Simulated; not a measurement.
**SiTe2 under changes of volume**

One of the cells (29.516 Å³/atom); the others are scaled copies at fixed shape and fractional positions:

```
CELL_PARAMETERS angstrom
3.80047 0.00000 0.00000
-1.90024 3.29130 0.00000
0.00000 0.00000 7.07909
ATOMIC_POSITIONS crystal
Te 0.66667 0.33333 0.22659
Te 0.33333 0.66667 0.77341
Si 0.00000 0.00000 0.00000
```

The cell comes from a database or a generator and needn't be the stable form of this composition.

- Program: an electronic-structure code
- Functional: LDA
- Potentials or basis: built-in PAW
- Cutoff: 420 eV (not typed: the program's choice for these potentials)
- k mesh: 8 × 8 × 4
- Occupations: fermi-dirac, width 0.05 eV
- Spin: no spin polarisation

| volume (Å³/atom) | energy over the lowest point (meV/atom) | pressure (GPa) | largest force (eV/Å) |
| --- | --- | --- | --- |
| 27.745 | 0.89 | 0.9 | 0.519 |
| 28.336 | 0.00 | -0.4 | 0.331 |
| 28.926 | 3.63 | -1.5 | 0.158 |
| 29.516 | 11.26 | -2.6 | 0.002 |
| 30.107 | 22.45 | -3.5 | 0.149 |
| 30.697 | ? | ? | ? |
| 31.287 | 53.99 | -5.0 | 0.410 |

Q: What does the run at 30.697 Å³/atom give?

A: Energy over the lowest point 36.82 meV/atom; pressure -4.3 GPa; largest force 0.285 eV/Å.

Worked out: A Birch-Murnaghan fit of order 3 (a polynomial in V^(-2/3)) to the other rows has its minimum at 28.15 Å³/atom with B0 = V·E''(V) = 60 GPa and B' = 4.6 at fixed shape and positions, which overstates the stiffness. It gives 36.81 meV/atom at 30.697 Å³/atom, against the run's 36.82, and -dE/dV = -4.3 GPa, against -4.3.

Energies are extrapolated to zero smearing.

Caveats: the PAW data sets come from PBE, with cores solved anew for the run's functional, which leaves a small shift of forces and pressure.

Run times: 7 timed runs behind this (LDA single point; inputs of 3 atoms) needed 1.5 to 1.9 s of wall time each (median 1.7 s), on 2 threads of AMD EPYC 7R43 (Zen 3). Launch command: `dft run input.yaml --threads 2 --pin off --max-ram 5632MiB --backend cpu --events-out ev --progress --plain --runs-dir out`. The hosts were shared, so the times are rough. The program was a development build.
